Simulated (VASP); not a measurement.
**GePt2: single point with PBE**

The system is GePt2.

```
Ge Pt
1.0
     6.87192    0.00000    0.00000
    -3.43596    5.95126    0.00000
     0.00000    0.00000    3.48566
Ge Pt
3 6
Cartesian
  3.4360 1.9838 0.0000
  0.0000 3.9675 0.0000
  0.0000 0.0000 1.7428
  4.3071 0.0000 1.7428
  1.2824 2.2212 1.7428
  -2.1536 3.7301 1.7428
  -0.9939 1.7215 0.0000
  2.4420 4.2297 0.0000
  1.9878 0.0000 0.0000
```

The cell comes from a database or a generator and needn't be the stable form of this composition.

```
Program                : VASP 6.6.1
Task                   : single point
Functional             : PBE
Potentials or basis    : VASP PAW PBE potentials, release 64 (Ge_d, Pt)
Cutoff                 : 520 eV
k mesh                 : 3 × 3 × 6
Occupations            : gaussian, width 0.1 eV
Spin                   : no spin polarisation
Dipole correction      : no
Further INCAR settings : ALGO = Fast; EDIFF = 1e-07; NBANDS = 61
```

| Property | Result |
| --- | --- |
| Pressure | 0.0 GPa |
| Largest force | 0.023 eV/Å |
| Band gap on the k mesh | none (metal or under the smearing width) |

Forces on the atoms (eV/Å):
```
Ge   0.000  0.000  0.000
Ge   0.000  0.000  0.000
Ge   0.000  0.000  0.000
Pt   0.015  0.000  0.000
Pt  -0.007 -0.013  0.000
Pt  -0.007  0.013  0.000
Pt  -0.011  0.019  0.000
Pt  -0.011 -0.019  0.000
Pt   0.023  0.000  0.000
```

Stress tensor (GPa, compression positive):
```
-0.07  0.00  0.00
 0.00 -0.07  0.00
 0.00  0.00  0.04
```

Levels at points of the mesh, in eV from the Fermi level:
```csv
k point,band 48,band 49,band 50,band 51,band 52,band 53,band 54,band 55
"(0.00, 0.00, 0.00)",-1.53,-1.31,-1.31,-1.08,-0.85,0.80,1.90,4.95
"(0.00, 0.00, 0.50)",-0.68,-0.68,0.01,0.01,0.68,0.96,1.25,1.48
```

Run time: 93 s on 1 thread of Intel(R) Xeon(R) 6975P-C (Granite Rapids) (shared host), peak memory 0.31 GiB.

Spin-orbit coupling is left out, which matters for the levels of Pt.
